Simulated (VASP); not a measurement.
GdSi2:

```xyz
3
Lattice="4.0593 0.0000 0.0000 -2.0297 3.5155 0.0000 0.0000 0.0000 4.0715" Properties=species:S:1:pos:R:3 pbc="T T T"
Gd    0.0000    0.0000    0.0000
Si    0.0000    2.3436    2.0357
Si    2.0297    1.1718    2.0357
```

The cell comes from a database or a generator and needn't be the stable form of this composition.

| Quantity | Value |
| --- | --- |
| Program | VASP 6.6.1 |
| Task | single point |
| Functional | PBE |
| Potentials or basis | VASP PAW PBE potentials, release 64 (Gd_3, Si), 4f in core |
| Cutoff | 900 eV |
| k mesh | 16 × 16 × 14 |
| Occupations | methfessel-paxton, width 0.1 eV |
| Spin | collinear spin, ferromagnetic start |
| Starting moments | [7.0, 0.0, 0.0] μB |

On this cell: pressure 0.8 GPa; largest force under 0.003 eV/Å; net moment 0.00 μB per cell; band gap on the k mesh none (metal or under the smearing width).

The same run follows on a disturbed copy (grid = ENCUT=900 k=16x16x14 ISMEAR=1 SIGMA=0.1 PREC=Accurate EDIFF=1e-08 LREAL=False ADDGRID=False LASPH=True; atoms moved at random, drawn with an rms of 0.1 Å):

```xyz
3
Lattice="4.0593 0.0000 0.0000 -2.0297 3.5155 0.0000 0.0000 0.0000 4.0715" Properties=species:S:1:pos:R:3 pbc="T T T"
Gd   -0.0881   -0.0355   -0.0799
Si    0.0033    2.3605    2.0249
Si    2.0120    1.1648    2.0241
```

What does the disturbed cell give?

The energy (extrapolated to zero smearing) moves by +13.8 meV/atom; pressure 1.2 GPa; largest force 0.702 eV/Å; net moment 0.00 μB per cell; band gap on the k mesh none (metal or under the smearing width).

Forces on the atoms (eV/Å):
```
Gd   0.316  0.155  0.607
Si  -0.372 -0.328 -0.306
Si   0.056  0.173 -0.302
```

Stress tensor (GPa, compression positive):
```
 1.53 -0.34  0.35
-0.34  2.44  0.17
 0.35  0.17 -0.51
```

Caveats: spin-orbit coupling is left out, which moves the levels of the heavy elements; the 4f electrons are frozen in the core as for a trivalent ion, so they carry no moment and show no levels.

Of two timed runs behind this (PBE single point; inputs of 3 atoms), the shorter took 6.9 min of wall time and the longer 52 min, on one MPI rank of Intel Xeon 6975P-C (Granite Rapids). Launch command: `mpirun -np 1 vasp_std > vasp.out`. The hosts were shared, so the times are rough.
